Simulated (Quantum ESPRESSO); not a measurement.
# Mg2Ge (Fm-3m) in Quantum ESPRESSO: notebook

One crystal, Mg2Ge, is run at these levels: BLYP, AM05; tasks: dielectric tensor.

Everything below comes from runs of Quantum ESPRESSO 7.5. Logs are shortened: lines on timing, memory, paths and dates and some standing lists are left out, and cuts for length are marked.

## (1) The crystal as given

The structure is cubic, space group Fm-3m (No. 225). Conventional cell: a = 6.378 Å, b = 6.378 Å, c = 6.378 Å, α = 90.00°, β = 90.00°, γ = 90.00°. Ge (site symmetry m-3m) is surrounded by 8 Mg at 2.76 Å. Mg (site symmetry -43m) is surrounded by 4 Ge at 2.76 Å.

## (2) Dielectric tensor, BLYP

Input file pw.in:

```
&CONTROL
  calculation = 'scf'
  prefix = 'pwscf'
  outdir = './tmp'
  pseudo_dir = './pseudo'
  tprnfor = .true.
  tstress = .true.
  disk_io = 'low'
/
&SYSTEM
  ibrav = 0
  nat = 3
  ntyp = 2
  ecutwfc = 45
  ecutrho = 360
  nbnd = 25
  input_dft = 'blyp'
  occupations = 'smearing'
  smearing = 'fd'
  degauss = 0.00367493
/
&ELECTRONS
  conv_thr = 6d-10
  electron_maxstep = 120
  mixing_beta = 0.5
/
ATOMIC_SPECIES
Ge    72.6300 ge_pbe_v1.4.uspp.F.UPF
Mg    24.3050 mg_pbe_v1.4.uspp.F.UPF
CELL_PARAMETERS bohr
   0.0000000000    6.0263366114    6.0263366114
   6.0263366114    0.0000000000    6.0263366114
   6.0263366114    6.0263366114    0.0000000000
ATOMIC_POSITIONS bohr
Ge     0.0000000000    0.0000000000    0.0000000000
Mg     9.0395049171    9.0395049171    9.0395049171
Mg     3.0131683057    3.0131683057    3.0131683057
K_POINTS automatic
4 4 4 1 1 1
```

Input file gamma.in:

```
&CONTROL
  calculation = 'bands'
  prefix = 'pwscf'
  outdir = './tmp'
  pseudo_dir = './pseudo'
  disk_io = 'low'
  verbosity = 'high'
/
&SYSTEM
  ibrav = 0
  nat = 3
  ntyp = 2
  ecutwfc = 45
  ecutrho = 360
  nbnd = 25
  input_dft = 'blyp'
  occupations = 'smearing'
  smearing = 'fd'
  degauss = 0.00367493
/
&ELECTRONS
  conv_thr = 1d-08
  electron_maxstep = 120
  mixing_beta = 0.5
  diago_full_acc = .true.
  startingwfc = 'random'
/
ATOMIC_SPECIES
Ge    72.6300 ge_pbe_v1.4.uspp.F.UPF
Mg    24.3050 mg_pbe_v1.4.uspp.F.UPF
CELL_PARAMETERS bohr
   0.0000000000    6.0263366114    6.0263366114
   6.0263366114    0.0000000000    6.0263366114
   6.0263366114    6.0263366114    0.0000000000
ATOMIC_POSITIONS bohr
Ge     0.0000000000    0.0000000000    0.0000000000
Mg     9.0395049171    9.0395049171    9.0395049171
Mg     3.0131683057    3.0131683057    3.0131683057
K_POINTS crystal
1
0.0 0.0 0.0 1
```

Input file scf2.in:

```
&CONTROL
  calculation = 'scf'
  prefix = 'pwscf'
  outdir = './tmp'
  pseudo_dir = './pseudo'
  tprnfor = .true.
  tstress = .true.
  disk_io = 'low'
/
&SYSTEM
  ibrav = 0
  nat = 3
  ntyp = 2
  ecutwfc = 45
  ecutrho = 360
  nbnd = 25
  input_dft = 'blyp'
  occupations = 'fixed'
/
&ELECTRONS
  conv_thr = 1d-13
  electron_maxstep = 120
  mixing_beta = 0.5
  startingpot = 'file'
/
ATOMIC_SPECIES
Ge    72.6300 ge_pbe_v1.4.uspp.F.UPF
Mg    24.3050 mg_pbe_v1.4.uspp.F.UPF
CELL_PARAMETERS bohr
   0.0000000000    6.0263366114    6.0263366114
   6.0263366114    0.0000000000    6.0263366114
   6.0263366114    6.0263366114    0.0000000000
ATOMIC_POSITIONS bohr
Ge     0.0000000000    0.0000000000    0.0000000000
Mg     9.0395049171    9.0395049171    9.0395049171
Mg     3.0131683057    3.0131683057    3.0131683057
K_POINTS automatic
4 4 4 1 1 1
```

Input file ph.in:

```
dielectric of Mg2Ge
&INPUTPH
  prefix = 'pwscf'
  outdir = './tmp'
  tr2_ph = 1d-18
  fildyn = 'dyn'
  niter_ph = 90
  alpha_mix(1) = 0.7
  epsil = .true.
  trans = .false.
  zeu = .true.
/
0.0000000000 0.0000000000 0.0000000000
```

Potentials or basis: GBRV 1.5 PBE.

Run with:

```sh
$ OMP_NUM_THREADS=1 pw.x -in pw.in > pw.out
$ OMP_NUM_THREADS=1 pw.x -in gamma.in > gamma.out
$ OMP_NUM_THREADS=1 pw.x -in scf2.in > scf2.out
$ OMP_NUM_THREADS=1 ph.x -in ph.in > ph.out
```

pw.out:

```text
This program is part of the open-source Quantum ESPRESSO suite
     for quantum simulation of materials; please cite
         "P. Giannozzi et al., J. Phys.:Condens. Matter 21 395502 (2009);
         "P. Giannozzi et al., J. Phys.:Condens. Matter 29 465901 (2017);
         "P. Giannozzi et al., J. Chem. Phys. 152 154105 (2020);
     in publications or presentations arising from this work. More details at

     IMPORTANT: XC functional enforced from input :
     Exchange-correlation= BLYP
                           (   1   3   1   3   0   0   0)
     Any further DFT definition will be discarded
     Please, verify this is what you really want

     Message from routine setup:
     using ibrav=0 with symmetry is DISCOURAGED, use correct ibrav instead

     G-vector sticks info
     --------------------
     sticks:   dense  smooth     PW     G-vecs:    dense   smooth      PW
     Sum        1801     913    265                50629    17933    2891

     Using Slab Decomposition

     bravais-lattice index     =            0
     lattice parameter (alat)  =       8.5225  a.u.
     unit-cell volume          =     437.7137 (a.u.)^3
     number of atoms/cell      =            3
     number of atomic types    =            2
     number of electrons       =        34.00
     number of Kohn-Sham states=           25
     kinetic-energy cutoff     =      45.0000  Ry
     charge density cutoff     =     360.0000  Ry
     scf convergence threshold =      6.0E-10
     mixing beta               =       0.5000
     number of iterations used =            8  plain     mixing
     Exchange-correlation= BLYP
                           (   1   3   1   3   0   0   0)

     celldm(1)=   8.522527  celldm(2)=   0.000000  celldm(3)=   0.000000
     celldm(4)=   0.000000  celldm(5)=   0.000000  celldm(6)=   0.000000

[... 8 lines left out ...]
               b(3) = (  0.707107  0.707107 -0.707107 )

     PseudoPot. # 1 for Ge read from file:
     ge_pbe_v1.4.uspp.F.UPF
     Pseudo is Ultrasoft + core correction, Zval = 14.0
     Generated by new atomic code, or converted to UPF format
     Using radial grid of  873 points,  6 beta functions with:
                l(1) =   0
                l(2) =   0
                l(3) =   1
                l(4) =   1
                l(5) =   2
                l(6) =   2
     Q(r) pseudized with  8 coefficients,  rinner =    1.400   1.400   1.400
                                                       1.400   1.400

     PseudoPot. # 2 for Mg read from file:
     mg_pbe_v1.4.uspp.F.UPF
     Pseudo is Ultrasoft, Zval = 10.0
     Generated by new atomic code, or converted to UPF format
     Using radial grid of  821 points,  7 beta functions with:
                l(1) =   0
                l(2) =   0
                l(3) =   0
                l(4) =   1
                l(5) =   1
                l(6) =   2
                l(7) =   2
     Q(r) pseudized with  8 coefficients,  rinner =    1.200   1.200   1.200
                                                       1.200   1.200

     atomic species   valence    mass     pseudopotential
     Ge               14.00    72.63000     Ge( 1.00)
     Mg               10.00    24.30500     Mg( 1.00)

     48 Sym. Ops., with inversion, found

   Cartesian axes

     site n.     atom                  positions (alat units)
         1        Ge     tau(   1) = (   0.0000000   0.0000000   0.0000000  )
         2        Mg     tau(   2) = (   1.0606602   1.0606602   1.0606602  )
         3        Mg     tau(   3) = (   0.3535534   0.3535534   0.3535534  )

     number of k points=    10  Fermi-Dirac smearing, width (Ry)=  0.0037
                       cart. coord. in units 2pi/alat
        k(    1) = (   0.0883883   0.0883883   0.0883883), wk =   0.0625000
        k(    2) = (   0.2651650   0.2651650  -0.0883883), wk =   0.1875000
        k(    3) = (  -0.2651650  -0.2651650   0.4419417), wk =   0.1875000
        k(    4) = (  -0.0883883  -0.0883883   0.2651650), wk =   0.1875000
        k(    5) = (   0.4419417   0.0883883   0.0883883), wk =   0.1875000
        k(    6) = (  -0.0883883  -0.4419417   0.6187184), wk =   0.3750000
        k(    7) = (   0.0883883  -0.2651650   0.4419417), wk =   0.3750000
        k(    8) = (  -0.6187184   0.0883883   0.0883883), wk =   0.1875000
        k(    9) = (   0.2651650   0.2651650   0.2651650), wk =   0.0625000
        k(   10) = (  -0.2651650  -0.2651650   0.7954951), wk =   0.1875000

     Dense  grid:    50629 G-vectors     FFT dimensions: (  54,  54,  54)

     Smooth grid:    17933 G-vectors     FFT dimensions: (  40,  40,  40)

     Initial potential from superposition of free atoms

     starting charge      33.3987, renormalised to      34.0000
     Starting wfcs are   19 randomized atomic wfcs +    6 random wfcs

     Self-consistent Calculation

     iteration #  1     ecut=    45.00 Ry     beta= 0.50
     Davidson diagonalization with overlap
     ethr =  1.00E-02,  avg # of iterations =  6.2

     Threshold (ethr) on eigenvalues was too large:
     Diagonalizing with lowered threshold

     Davidson diagonalization with overlap
     ethr =  8.04E-04,  avg # of iterations =  1.1

     total energy              =    -464.07044344 Ry
     estimated scf accuracy    <       0.27220930 Ry
[... 50 lines left out ...]
     iteration #  9     ecut=    45.00 Ry     beta= 0.50
     Davidson diagonalization with overlap
     ethr =  4.27E-12,  avg # of iterations =  2.0

     End of self-consistent calculation

          k = 0.0884 0.0884 0.0884 (  2205 PWs)   bands (ev):

   -69.3161 -69.3134 -36.1134 -36.1134 -36.1134 -36.1011 -36.1010 -36.1010
   -16.4436 -16.4434 -16.4434 -16.4255 -16.4255  -2.4746   5.8516   7.0088
     7.0088   8.8776  10.3620  10.3620  10.4939  12.6510  12.6510  13.6960
    14.3142

          k = 0.2652 0.2652-0.0884 (  2219 PWs)   bands (ev):

   -69.3155 -69.3139 -36.1143 -36.1096 -36.1094 -36.1053 -36.1051 -36.1003
   -16.4436 -16.4429 -16.4428 -16.4255 -16.4253  -1.8705   3.7814   5.5464
     6.7372   9.2445  10.4358  10.6400  11.7138  11.9823  14.0977  14.7589
    16.6906
[... 24 lines left out ...]
   -69.3149 -69.3145 -36.1162 -36.1154 -36.1105 -36.1042 -36.0994 -36.0989
   -16.4438 -16.4426 -16.4417 -16.4258 -16.4248  -1.0208   3.1368   3.9491
     5.0980   9.0033  10.5013  11.3179  12.9996  13.9651  15.5302  17.0338
    17.3341

          k = 0.0884-0.2652 0.4419 (  2234 PWs)   bands (ev):

   -69.3152 -69.3143 -36.1150 -36.1116 -36.1101 -36.1046 -36.1033 -36.0998
   -16.4437 -16.4427 -16.4422 -16.4256 -16.4250  -1.4095   3.1950   4.7180
     5.8825   9.5032   9.9648  11.0044  12.0809  13.8930  14.9258  15.4098
    17.2258

          k =-0.6187 0.0884 0.0884 (  2239 PWs)   bands (ev):

   -69.3152 -69.3143 -36.1166 -36.1150 -36.1149 -36.0998 -36.0998 -36.0985
   -16.4447 -16.4417 -16.4416 -16.4261 -16.4245  -1.0475   2.8997   4.6666
     5.3369   7.8354   8.6645  13.7571  13.8913  15.4697  15.5204  17.1445
    17.3580
[... 10 lines left out ...]
   -69.3148 -69.3147 -36.1157 -36.1111 -36.1108 -36.1039 -36.1038 -36.0993
   -16.4434 -16.4427 -16.4422 -16.4255 -16.4251  -1.1691   2.9840   4.1091
     5.9377   8.5827  11.3520  11.7427  12.5690  13.3454  13.4129  15.7996
    18.5417

     the Fermi energy is     7.4121 ev

!    total energy              =    -464.10006020 Ry
     estimated scf accuracy    <          6.2E-11 Ry
     smearing contrib. (-TS)   =      -0.00000269 Ry
     internal energy E=F+TS    =    -464.10005750 Ry

     The total energy is F=E-TS. E is the sum of the following terms:
     one-electron contribution =    -350.61245978 Ry
     hartree contribution      =     184.38531369 Ry
     xc contribution           =     -91.89071513 Ry
     ewald contribution        =    -205.98219628 Ry

     convergence has been achieved in   9 iterations

     Forces acting on atoms (cartesian axes, Ry/au):

     atom    1 type  1   force =     0.00000000    0.00000000    0.00000000
     atom    2 type  2   force =     0.00000000    0.00000000    0.00000000
     atom    3 type  2   force =     0.00000000    0.00000000    0.00000000

     Total force =     0.000000     Total SCF correction =     0.000000

     Computing stress (Cartesian axis) and pressure

          total   stress  (Ry/bohr**3)                   (kbar)     P=       20.68
   0.00014061  -0.00000000  -0.00000000           20.68       -0.00       -0.00
  -0.00000000   0.00014061  -0.00000000           -0.00       20.68       -0.00
  -0.00000000  -0.00000000   0.00014061           -0.00       -0.00       20.68

=------------------------------------------------------------------------------=
   JOB DONE.
=------------------------------------------------------------------------------=
```

gamma.out:

```text
This program is part of the open-source Quantum ESPRESSO suite
     for quantum simulation of materials; please cite
         "P. Giannozzi et al., J. Phys.:Condens. Matter 21 395502 (2009);
         "P. Giannozzi et al., J. Phys.:Condens. Matter 29 465901 (2017);
         "P. Giannozzi et al., J. Chem. Phys. 152 154105 (2020);
     in publications or presentations arising from this work. More details at
[... 602 lines left out ...]
   -16.4436 -16.4436 -16.4436 -16.4255 -16.4255  -2.6019   7.1602   7.1602
     7.1602   8.2797  10.0926  10.0926  10.0926  13.1100  13.4139  13.4139
    14.4544

=------------------------------------------------------------------------------=
   JOB DONE.
=------------------------------------------------------------------------------=
```

Wall time 3.7 min (1 thread of AMD EPYC 7R43 (Zen 3), shared host); peak memory 0.23 GiB.

Results:

- Free energy: -6314.4030 eV
- Pressure: 2.1 GPa
- Electronic dielectric tensor (diagonal): 17.98
- Born charges (mean of the diagonal): Ge -3.96; Mg +1.87 e

Levels at points of the mesh, in eV from the valence-band top:
```tsv
k point	band 14	band 15	band 16	band 17	band 18	band 19	band 20	band 21
(0.12, 0.12, 0.12)	-9.48	-1.16	0.00	0.00	1.87	3.35	3.35	3.49
```

Electronic dielectric tensor:
```
17.98  0.00  0.00
 0.00 17.98  0.00
 0.00  0.00 17.98
```

Born effective charge tensors (e):
atom 1, Ge
```
-3.96  0.00  0.00
 0.00 -3.96  0.00
 0.00  0.00 -3.96
```
atom 2, Mg
```
1.87 0.00 0.00
0.00 1.87 0.00
0.00 0.00 1.87
```
atom 3, Mg
```
1.87 0.00 0.00
0.00 1.87 0.00
0.00 0.00 1.87
```

Caveat: the mesh is thin for the dielectric tensor, Born charges and intensities, which usually come out too large; the potentials were made for another functional, which shifts forces and pressure; the Born charges break their sum rule by 0.23 e, a sign of too thin a mesh.

(Part 1 of 2 ends here.)
